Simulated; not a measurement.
Input of a run:

File input.yaml:

```yaml
crystal:
  lattice:
    - [3.697, 0.0, 0.0]
    - [0.0, 3.697, 0.0]
    - [0.0, 0.0, 3.659]
  atoms:
    - { symbol: Pd, position: [0.0, 0.0, 0.0] }
    - { symbol: Cu, position: [0.5, 0.5, 0.0] }
    - { symbol: Cu, position: [0.5, 0.0, 0.5] }
    - { symbol: Cu, position: [0.0, 0.5, 0.5] }
hamiltonian:
  xc: pbesol
  pseudopotentials: { kind: paw_fr }
magnetization:
  noncollinear: true
  spin_orbit: true
kpoints:
  mp_grid: { grid: [7, 7, 7] }
  band_path:
    path:
      - [[0.0, 0.0, 0.0], [0.0, 0.5, 0.0], [0.5, 0.5, 0.0], [0.0, 0.0, 0.0], [0.0, 0.0, 0.5], [0.0, 0.5, 0.5], [0.5, 0.5, 0.5], [0.0, 0.0, 0.5]]
      - [[0.0, 0.5, 0.0], [0.0, 0.5, 0.5]]
      - [[0.5, 0.5, 0.0], [0.5, 0.5, 0.5]]
    npoints: 14
scf:
  occupations: { method: fermi_dirac, width: 0.05 }
  n_extra_bands: 10
output:
  forces: true
  stress: true
  eigenvalues: true
  fatbands: false
```

Potentials or basis: built-in PAW.

The run is started by

```bash
$ dft run input.yaml --threads 2 --pin off --max-ram 5632MiB --backend cpu --events-out ev --progress --plain --runs-dir out
```

Predict the band gap on the k mesh.

none (metal or under the smearing width).

What does it give for the pressure?

-3.9 GPa.

Levels at the corners of the path, in eV from the Fermi level:
| point | band 73 | band 74 | band 75 | band 76 | band 77 | band 78 | band 79 | band 80 |
| --- | --- | --- | --- | --- | --- | --- | --- | --- |
| Γ | -0.29 | -0.29 | 1.88 | 1.88 | 1.96 | 1.96 | 2.15 | 2.15 |
| X | -1.15 | -1.15 | -0.41 | -0.41 | 6.78 | 6.78 | 7.03 | 7.03 |
| M | -0.02 | -0.02 | 0.01 | 0.01 | 1.06 | 1.06 | 1.19 | 1.19 |
| Γ | -0.29 | -0.29 | 1.88 | 1.88 | 1.96 | 1.96 | 2.15 | 2.15 |
| Z | -1.19 | -1.19 | -0.46 | -0.46 | 6.80 | 6.80 | 7.04 | 7.04 |
| R | 0.02 | 0.02 | 0.05 | 0.05 | 1.13 | 1.13 | 1.24 | 1.24 |
| A | -0.69 | -0.69 | -0.35 | -0.35 | -0.18 | -0.18 | -0.17 | -0.17 |
| Z | -1.19 | -1.19 | -0.46 | -0.46 | 6.80 | 6.80 | 7.04 | 7.04 |
| X | -1.15 | -1.15 | -0.41 | -0.41 | 6.78 | 6.78 | 7.03 | 7.03 |
| R | 0.02 | 0.02 | 0.05 | 0.05 | 1.13 | 1.13 | 1.24 | 1.24 |
| M | -0.02 | -0.02 | 0.01 | 0.01 | 1.06 | 1.06 | 1.19 | 1.19 |
| A | -0.69 | -0.69 | -0.35 | -0.35 | -0.18 | -0.18 | -0.17 | -0.17 |

Caveat: the PAW data sets come from PBE, with cores solved anew for the run's functional, which leaves a small shift of forces and pressure.

Run time: a run of the PBEsol band structure with spin-orbit coupling behind this (4 atoms in its input) took 1.9 min of wall time on 2 threads of Arm Neoverse V1, with a peak memory of 0.8 GiB. The host was shared, and the program was a development build.
